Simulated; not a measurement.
O in its lowest state found on the top face of a (100) slab of VO$_{2}$ (P4_2/mnm (No. 136)), 12 planes, outer planes O (top) and O (bottom); 1 a cell of 12.71 Å², its atoms last:

```xyz
13
Lattice="2.8023 0.0000 0.0000 0.0000 4.5361 0.0000 0.0000 0.0000 27.6284" Properties=species:S:1:pos:R:3 pbc="T T T"
O     1.4011    0.9121    8.5000
V     0.0000    0.0000    9.4121
O     1.4011    3.6241   10.3242
O     0.0000    1.3560   10.7681
V     1.4011    2.2681   11.6802
O     0.0000    3.1802   12.5922
O     1.4011    0.9232   13.0454
V     0.0000    0.0534   14.0819
O     1.4011    3.6670   14.7329
O     0.0000    1.2572   15.3631
V     1.4011    2.0266   16.6594
O     0.0000    3.0128   17.1054
O     1.4011    5.3854   17.6958
```

All numbers below come from DFT PBEsol, scalar-relativistic, plane waves, PAW. Settings: cutoff 420 eV, Γ-centred mesh 10×7×1 on the computed 13-atom cell, Gaussian smearing of 0.10 eV; collinear spin from starting moments 0 0.89 0 0 1.01 0 0 1.07 0 0 0.54 0 2 μB. A dipole correction removes the field between periodic images along c.

The clean top face has a work function of 5.71 eV. Adsorption changes the slab's dipole along +c by Δp = -0.1181 e·Å a cell (-0.57 D an adsorbate).

Q: What change of work function does the Helmholtz equation give?

A: A sheet of dipoles makes a step in an electron's potential energy of −e·Δp/(ε0·A), and e/ε0 = 180.95 eV·Å for Δp in e·Å: −180.95 × (-0.1181)/12.71 = +1.68 eV. This is the change of φ(top) − φ(bottom). If the bottom face is unmoved, φ(top) becomes 7.39 eV.

Q: How does that compare with the calculation?

A: φ(top) changes by +1.70 eV and φ(bottom) by +0.02 eV, so their difference changes by +1.68 eV. The bottom face hardly moves.

Q: What does the sign say about the electrons?

A: The change of dipole points into the surface (negative end outward), so the work function rises. Electrons gather on the vacuum side. Δp also holds the adsorbate's own dipole and the moves of the surface atoms, so it isn't a charge transfer alone.

Moments started parallel, and an antiferromagnetic order may lie lower.

Wall-clock times, where recorded: PBEsol cell relaxation (6 atoms), 1.9 min on 2 threads; PBEsol single point, 2.3 min on 4 threads; PBEsol relaxation (3 runs, 12 to 13 atoms), 4.7 to 13 min each on 2 threads. They ran on various AMD EPYC and Intel Xeon processors (where recorded). Launch command of the longest: `dft run input.yaml --threads 2 --pin off --max-ram 5120MiB --backend cpu --events-out ev --progress --plain --runs-dir out`. Each time covers all that its run computed. Some hosts were shared, so the times are rough. The program was a development build.
